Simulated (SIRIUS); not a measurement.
The system is MnBr2.

```
CELL_PARAMETERS angstrom
3.82000 0.00000 0.00000
-1.91000 3.30822 0.00000
0.00000 0.00000 6.19000
ATOMIC_POSITIONS crystal
Br 0.66667 0.33333 0.75000
Br 0.33333 0.66667 0.25000
Mn 0.00000 0.00000 0.00000
```

Base run:

```yaml
Program: SIRIUS 7.12.0
Functional: PBEsol
Potentials_or_basis: all-electron FP-LAPW
Cutoff: 183 eV
Basis: apw+lo standard
k_mesh: 8 × 8 × 5
Occupations: fermi-dirac, width 0.05 eV
Spin: collinear spin, ferromagnetic start
Starting_moments: "[0.0, 0.0, 4.0] μB"
```

Its results: band gap on the k mesh 1.25 eV, indirect (least direct gap 1.33 eV); net moment 5.00 μB per cell; site moments Br +0.13; Mn +4.40 μB; largest force 0.285 eV/Å.

Q: The run is repeated on the same cell with these changes: functional from PBEsol to LDA. What comes out?

A: Band gap on the k mesh 1.00 eV, indirect (least direct gap 1.07 eV); net moment 5.00 μB per cell; site moments Br +0.14; Mn +4.37 μB; largest force 0.431 eV/Å.

Caveats: the cell's inner coordinates are idealised or old, which leaves forces on the atoms.

Wall times with 3 atoms in the input: LDA band structure, 4.9 min; PBEsol band structure, 5.4 min. They ran on one thread of Arm Neoverse V1. Each time covers all that its run computed. The hosts were shared with other jobs, which can slow a run.
